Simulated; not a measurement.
# CrSe2 (P-3m1): notebook, part 2 of 2

The steps go on from the part before.

**3. Single point, PBE, collinear spin, ferromagnetic start**

Contents of input.yaml:

```yaml
crystal:
  lattice:
    - [3.5280658036, 0.0, 0.0]
    - [-1.7640329018, 3.0553946121, 0.0]
    - [0.0, 0.0, 5.7730268628]
  atoms:
    - { symbol: Se, position: [0.3333333333, 0.6666666667, 0.24714899] }
    - { symbol: Se, position: [0.6666666667, 0.3333333333, 0.75285101] }
    - { symbol: Cr, position: [0.0, 0.0, 0.0], spin: 3.0 }
hamiltonian:
  xc: pbe
  pseudopotentials: { kind: paw }
magnetization:
  spin_polarized: true
kpoints:
  mp_grid: { grid: [9, 9, 5] }
scf:
  occupations: { method: gaussian, width: 0.011 }
output:
  forces: true
  stress: true
  eigenvalues: true
  write_density: true
  write_potential: true
  elf: true
  volumetric_format: npy
```

Potentials or basis: built-in PAW.

Run with:

```
$ dft run input.yaml --threads 2 --pin off --max-ram 5632MiB --backend cpu --events-out ev --progress --plain --runs-dir out
```

Output:

```text
Warning: RAYON_NUM_THREADS=2 ignored (pool sized by the plan → 2); use --threads N
Engine: dft, x86_64-unknown-linux-gnu
Pseudopotentials: kind: paw
Pseudopotential: Se, paw, valence charge 16, recommended cutoff 420 eV (normal), Se.paw
Pseudopotential: Cr, paw, valence charge 14, recommended cutoff 420 eV (normal), Cr.paw
Functional definition: PBE
  parameter kappa = 0.804
  parameter beta = 0.06672455060314922
  exchange = pbe_x(kappa = kappa, mu = beta*pi^2/3)
  correlation = pbe_c(beta = beta)
Crystal: 3 atoms, lattice volume = 62.231 Å³
Basis set: ecut = 420 eV, 1213 PW (Γ), exchange–correlation on 48×48×80 points (8 copies of the dense FFT grid, shifted against one another)
Bands: 30, of which v1, the nominal top of the filled ones, is band 23 counted from 1 (22 counted from 0)
Symmetry: 12 space group operations
Space group: P-3m1 (ITA 164), of the structure as read, at distance tolerance 4.0e-5 Å
Magnetic group: BNS 164.85 (UNI 1315), of the structure as read, at distance tolerance 4.0e-5 Å
k-points: 50 of 405
Non-local potential: Se, projectors of the file, l = 0: 2, l = 1: 2, l = 2: 3, l = 3: 1
Non-local potential: Cr, projectors of the file, l = 0: 3, l = 1: 2, l = 2: 3, l = 3: 1
PAW form: soft (Blöchl's): semilocal exchange-correlation on the pseudo side does not see the compensation charge
PAW one-centre angular grid: Se, 590 points (default); XC on 64 Gauss nodes
PAW one-centre angular grid: Cr, 590 points (default); XC on 64 Gauss nodes
Initial density: superposition of atomic densities (chi_scale 0.1, normalization cell, long waves kept (reshape's long-wave potential 0.06 eV rms))
Starting moments: Σ|m| = 3 μB on 1 of 3 sites
Initial wavefunctions: pseudopotential atomic-orbital guess
Functional: x = pbe(κ = 0.804, μ = 0.2195149727645171), c = pbe(β = 0.06672455060314922)
SCF iter   1: F=—  HF=-14318.010278 eV  |F-HF|=—  |Δ(HF+E_count)|=         —  Δρ=2.80e-2 (↑2.80e-2 ↓2.47e-2)  dr2=2.05e0  dr2_m=1.20e-1  M=2.237 μB ∫|m|=2.837 μB  β_m=0.30  ethr=3.10e-3  ⟨swp⟩=5.3  Hψ=11164  notcnv=0
Mixer restart at iter 1: flushing history
preconditioner: auto → Resta (q_TF=auto, 2.594 Å⁻¹)  ε∞=5.7  [insulator: Δε(μ)=0.016 eV  Ē_g=9.205 eV  σ=0.011 eV  W_gap=0.68  n_scr=22 (ndim 8)  ℏωp=20.0 eV  f_vac=0.020  D(μ)=1.48/eV (n_scr^D=8)  ε∞_Penn≈5.7]
spin=Collinear: Resta preconditioning applied to the charge; magnetization (m = ρ↑ − ρ↓) channel mixes plain (no charge-response kernel on spin).
[... 13 lines left out ...]
SCF converged after 12 iterations
Magnetization: 2.1871 μB (24.0936 up, 21.9064 down)
Absolute magnetization: 3.1525 μB (∫|ρ↑−ρ↓|, with the PAW one-centre terms)
Spin contamination: 0.2579 ħ² per cell (⟨S²⟩ above its minimum at these occupations)
Per-site moments (μB) at R_I (Å): [(-0.17324524766032656, 1.025859768643808), (-0.17324524766032634, 1.0258597686438078), (2.409251346546813, 1.0258597686438078)]
Free energy (F): -14317.266471 eV
Harris-Foulkes:  -14317.266471 eV  (|F-HF|=6.69e-8)
Internal energy: -14317.266371 eV  (E = F + TS)
E sigma→0 (E₀):  -14317.266421 eV
Entropy (-TS):   -0.000100 eV (-0.033 meV/atom)
Fermi energy:    9.630335 eV
--- Per-component energies (eV) ---
  E_band       = -983.859173
  E_kinetic    = 577.857105
  E_local      = -6639.732438  (includes V_loc(G=0)·N_el)
  E_nonlocal   = -1109.481391
  E_hartree    = 3182.458843
  E_xc         = -347.017911
  E_vxc        = -373.046140  (∫ρ·V_xc dr)
  E_paw        = -5019.732153  (= ΣΔE_a)
  E_vpaw       = 195.638164  (= ΣTr[D̂ρ^β])
  E_aug_tail   = -0.000836  (compensation charges beyond the density's cutoff)
  E_ewald      = -4961.617592
  E_smearing   = -0.000100  (= −TS)
  E_closure    = 0.000000  (closes the sum)
  Σ components = -14317.266471   (vs F -14317.266471, Δ=0.00e0)
--- Forces (eV/Å), atoms counted from 1 ---
  atom   1  Se     0.00000000    -0.00000000     0.12035947
  atom   2  Se    -0.00000000     0.00000000    -0.12035947
  atom   3  Cr     0.00000000    -0.00000000     0.00000000
  max |Σ_I F_I| component: 1.73e-18 eV/Å
--- Stress (GPa, compression-positive) ---
       -0.090798       0.000000      -0.000000
        0.000000      -0.090798       0.000000
       -0.000000       0.000000       1.155510
  P = ⅓ Tr σ = 0.3246 GPa (3.246 kbar)
--- Band table (eV; the first three rows and the last of 100) ---
  k-point 0 ↑: bands = ["-62.8758", "-37.6372", "-37.6372", "-37.6354", "-37.6354", "-37.6208", "-37.6208", "-37.6202", "-37.6202", "-37.6125", "-37.6122", "-34.2232", "-34.2232", "-34.2223", "-4.3191", "-2.5823", "4.2870", "6.8057", "6.8057", "8.5091", "8.5091", "8.8891", "10.4127", "10.4127", "10.5346", "12.4254", "12.4254", "15.3868", "15.8465", "18.8130"]
  k-point 1 ↑: bands = ["-62.8758", "-37.6372", "-37.6372", "-37.6354", "-37.6354", "-37.6207", "-37.6207", "-37.6202", "-37.6202", "-37.6125", "-37.6122", "-34.2232", "-34.2232", "-34.2223", "-4.2209", "-2.7671", "4.6875", "6.8183", "6.8183", "8.5058", "8.5058", "8.6846", "10.0211", "10.3313", "10.3313", "12.5383", "12.5383", "15.5178", "16.5028", "18.7283"]
  k-point 2 ↑: bands = ["-62.8758", "-37.6373", "-37.6373", "-37.6353", "-37.6353", "-37.6206", "-37.6206", "-37.6204", "-37.6204", "-37.6124", "-37.6123", "-34.2232", "-34.2232", "-34.2223", "-3.9935", "-3.1245", "5.5897", "6.8391", "6.8391", "7.8561", "8.5005", "8.5005", "9.5688", "10.2114", "10.2114", "12.7121", "12.7121", "15.7924", "17.3154", "18.5935"]
  k-point 49 ↓: bands = ["-60.2534", "-37.6707", "-37.6699", "-37.6699", "-37.6696", "-37.6532", "-37.6532", "-37.6528", "-37.6524", "-37.6423", "-37.6423", "-31.6610", "-31.6610", "-31.6523", "-2.5508", "-2.5508", "5.4409", "5.4409", "5.7117", "6.6934", "7.9798", "7.9798", "11.4715", "11.7421", "11.7421", "12.9968", "12.9968", "17.3842", "17.3842", "17.5287"]
```

It took 2.5 s on 2 threads of AMD EPYC 9R45 (Zen 5), shared host; peak memory 0.5 GiB.

Results:

```yaml
Free_energy: -14317.2665 eV
Pressure: 0.3 GPa
Largest_force: 0.120 eV/Å
Band_gap_on_the_k_mesh: none (metal or under the smearing width)
Net_moment: 2.19 μB per cell
Absolute_moment: 3.15 μB per cell
Site_moments: Se -0.17; Cr +2.41 μB
```

Forces on the atoms (eV/Å):
```
Se   0.000  0.000  0.120
Se   0.000  0.000 -0.120
Cr   0.000  0.000  0.000
```

Stress tensor (GPa, compression positive):
```
-0.09  0.00  0.00
 0.00 -0.09  0.00
 0.00  0.00  1.16
```

Caveat: this functional lacks dispersion, which binds the layers, so the pressure and a relaxed spacing across them are unreliable; a cell with one magnetic atom can't hold antiferromagnetic order, which such compounds often take. With open d or f shells a metallic result of PBE can be an artefact of self-interaction; +U or a hybrid may open a gap.
